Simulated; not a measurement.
## Polymorphs of Al3Os2

Computed with DFT PBE, scalar-relativistic, plane waves, PAW. Settings: cutoff 420 eV, Γ-centred meshes no coarser than 0.19 Å⁻¹ for metals and 0.3 Å⁻¹ for insulators (2π included), Gaussian smearing.

Temperature and zero-point effects are left out. The comparison covers the computed candidates alone. The k mesh leaves about 4 meV/atom of noise in metals. Spin–orbit coupling is left out. No run is spin-polarised.

```tsv
#	started from	space group	atoms	V (Å³/atom)	ΔE (meV/atom)	gap on mesh (eV)
1	database cell	I4/mmm (No. 139)	5	14.0	0	0.00
2	A-type sesquioxide type, changed	P-3m1 (No. 164)	5	16.0	252	0.00
```

The lowest structure: Space group I4/mmm (No. 139), tetragonal, a = 3.129 Å, c = 14.252 Å. Around Al on Wyckoff site a (1 atom of the primitive cell) lie 8 Os at 2.69 Å, 2 Al at 2.79 Å and 4 Al at 3.13 Å; Al on Wyckoff site e (2 atoms of the primitive cell) has 4 Os at 2.55 Å, 5 Al at 2.70–2.79 Å, 1 Os at 2.81 Å and 4 Al at 3.13 Å; around Os lie 9 Al at 2.55–2.81 Å and 5 Os at 3.05–3.13 Å. Its energy against the elements is -0.47 eV/atom. The zero of energy is the lowest elemental structures computed at the same level; no fitted shifts are applied.

Space group I4/mmm (No. 139). a = 3.129 Å, b = 3.129 Å, c = 14.252 Å, α = 90.00°, β = 90.00°, γ = 90.00°
| atom | site | symmetry | x | y | z |
| --- | --- | --- | --- | --- | --- |
| Al | 2a | 4/mmm | 0.0000 | 0.0000 | 0.0000 |
| Al | 4e | 4mm | 0.0000 | 0.0000 | 0.1960 |
| Os | 4e | 4mm | 0.0000 | 0.0000 | 0.3932 |

The second: Space group P-3m1 (No. 164), trigonal, a = 4.244 Å, c = 5.133 Å. Al on Wyckoff site a (1 atom of the primitive cell) has 6 Os at 2.55 Å and 6 Al at 3.10 Å; Al on Wyckoff site d (2 atoms of the primitive cell) is coordinated by 5 Os at 2.52–2.72 Å, 3 Al at 2.80 Å and 3 Al at 3.10 Å; Os is coordinated by 8 Al at 2.52–2.72 Å and 3 Os at 2.84 Å.

Time and hardware: 6 of the runs behind this took 1.9 s to 2.1 min of wall time each (median 33 s), on one thread of Arm Neoverse N1 or Arm Neoverse V1 (where recorded). Launch command of the longest: `dft run input.yaml --threads 1 --pin off --max-ram 2560MiB --backend cpu --events-out ev --progress --plain --runs-dir out`. Some hosts were shared with other jobs. The program was a development build.
